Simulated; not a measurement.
**TiHgO3: the gap against volume**

TiHgO3, R-3c, a = 5.385 Å, c = 13.642 Å. The structure is a COD entry; whether it is the stable form wasn't checked. The program: r2SCAN, PAW, 500 eV, Γ-centred 6×6×6 mesh on 10 atoms, Gaussian smearing 0.02 eV; no spin polarisation. Shape and atoms are relaxed at each volume; x = ln(V/V0) with V0 = 11.419 Å³/atom. The gap is read at the mesh points alone.

| x | gap y (eV) |
| --- | --- |
| -0.0619 | 1.985 |
| -0.0305 | 1.907 |
| 0.0000 | 1.827 |
| 0.0296 | ? |
| 0.0583 | 1.673 |

**Question.** Fit a straight line to the other rows, give the volume deformation potential of the gap and its pressure coefficient, and predict the missing gap. B0 = 203.3 GPa.

**Answer.** Means x = -0.008525, y = 1.8480; Σ(Δx)² = 0.007870, ΣΔxΔy = -0.02048; the slope is their ratio. y = 1.8258 − 2.6026 x. The slope is the deformation potential a = dE_g/d ln V = -2.60 eV, and dE_g/dP = −a/B0 = 12.8 meV/GPa. At x = 0.0296 the fit asked for gives 1.749 eV. The run gave 1.747 eV, so the fit is 0.002 eV too high, within twice the rms miss on the fitted rows (0.002 eV).

Spin-orbit coupling is left out, which matters for the bands of heavy elements. Semilocal functionals give gaps under the measured ones; changes of the gap mostly carry over better.

Wall-clock times with 10 atoms in the input, where recorded: r2SCAN fixed-volume relaxation (4 runs), 20 to 23 s each; r2SCAN cell relaxation, 33 s. They ran on 2 threads (processor not recorded). The times give a sense of scale, and aren't a controlled comparison. The program was a development build.
